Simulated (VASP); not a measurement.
Set up this calculation in VASP 6.6.1, as the native input.

```
Task                   : relaxation of cell and atoms
Functional             : BLYP
Dispersion             : D3
Potentials or basis    : VASP PAW PBE potentials, release 64 (Pd, Cu)
Cutoff                 : 600 eV
k mesh                 : 9 × 9 × 9
Occupations            : fermi-dirac, width 0.05 eV
Spin                   : no spin polarisation
Further INCAR settings : ALGO = Fast; EDIFF = 1e-06; IBRION = 2; EDIFFG = -0.005; NSW = 60; ISIF = 3
```

The structure of CuPd (Skaergaardite) lies in POSCAR:

```
CuPd
1.0
    2.9880000000      0.0000000000      0.0000000000
    0.0000000000      2.9880000000      0.0000000000
    0.0000000000      0.0000000000      2.9880000000
Pd Cu
1 1
Direct
    0.5000000000      0.5000000000      0.5000000000
    0.0000000000      0.0000000000      0.0000000000
```

These files were run (other wordings do the same):

INCAR

```
SYSTEM = CuPd
AGGAC = 1.0
AGGAX = 1.0
ALDAC = 0.0
ALDAX = 1.0
ALGO = Fast
EDIFF = 1E-6
EDIFFG = -0.005
ENCUT = 600
GGA = B5
IBRION = 2
ISIF = 3
ISMEAR = -1
IVDW = 11
LASPH = .TRUE.
LCHARG = .FALSE.
LREAL = .FALSE.
LWAVE = .FALSE.
NELM = 60
NSW = 60
PREC = Accurate
SIGMA = 0.05
VDW_S6 = 1.0
VDW_S8 = 1.682
VDW_SR = 1.094
VDW_SR8 = 1.0
```

KPOINTS

```
k-points
0
G
  9 9 9
  0 0 0
```

Potentials or basis: VASP PAW PBE potentials, release 64 (Pd, Cu).

Command:

```sh
$ cat potpaw_PBE.64/Pd/POTCAR potpaw_PBE.64/Cu/POTCAR > POTCAR
$ mpirun -np 1 vasp_std > vasp.out
```

Results of the run:

```json
{"Relaxed volume": "13.35 Å³/atom", "Relaxed cell": "a = 2.989 Å, b = 2.989 Å, c = 2.989 Å, α = 90.00°, β = 90.00°, γ = 90.00°", "Space group after relaxing (to 0.05 Å)": "Pm-3m (No. 221)", "Energy gained by relaxing": "0.0 meV/atom", "Ionic steps": "19", "Pressure after relaxing": "0.0 GPa", "Band gap on the k mesh": "none (metal or under the smearing width)", "Dispersion energy per atom": "-1.114 eV"}
```

Caveat: the PAW data sets were made with another functional, which shifts forces and pressure a little; pairwise dispersion overbinds metals, which lowers pressure and volume.

Wall time 77 s on 1 thread of Intel(R) Xeon(R) 6975P-C (Granite Rapids), on a shared host, peak memory 0.16 GiB.
